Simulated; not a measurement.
ScCu, DFT, PBE, PAW with the program's default frozen-core files, scalar-relativistic, on 1 thread of Intel(R) Xeon(R) 6975P-C (Granite Rapids) (shared host).

Command: `dft run input.yaml --threads 1 --pin off --max-ram 2048MiB --backend cpu --events-out ev --progress --plain --runs-dir out`

```yaml
crystal:
  lattice:
    - [3.256, 0.0, 0.0]
    - [0.0, 3.256, 0.0]
    - [0.0, 0.0, 3.256]
  atoms:
    - { symbol: Sc, position: [0.41, 0.41, 0.41] }
    - { symbol: Cu, position: [0.09, 0.09, 0.09] }
kpoints:
  mp_grid: { grid: [9, 9, 9] }
scf:
  occupations: { method: fermi_dirac, width: 0.05 }
hamiltonian:
  xc: pbe
  pseudopotentials: { kind: paw }
output:
  forces: true
  stress: true
  eigenvalues: true
  populations: true
  write_density: true
  write_potential: true
  elf: true
  volumetric_format: npy
```

Question: How large is the problem that the program sets up?

Answer: 85 irreducible k-points, 691 plane waves at Γ, 19 bands.

Question: About how long does it take?

Answer: 3.4 s of wall time for 7 SCF iterations. Times on shared machines scatter by tens of per cent.
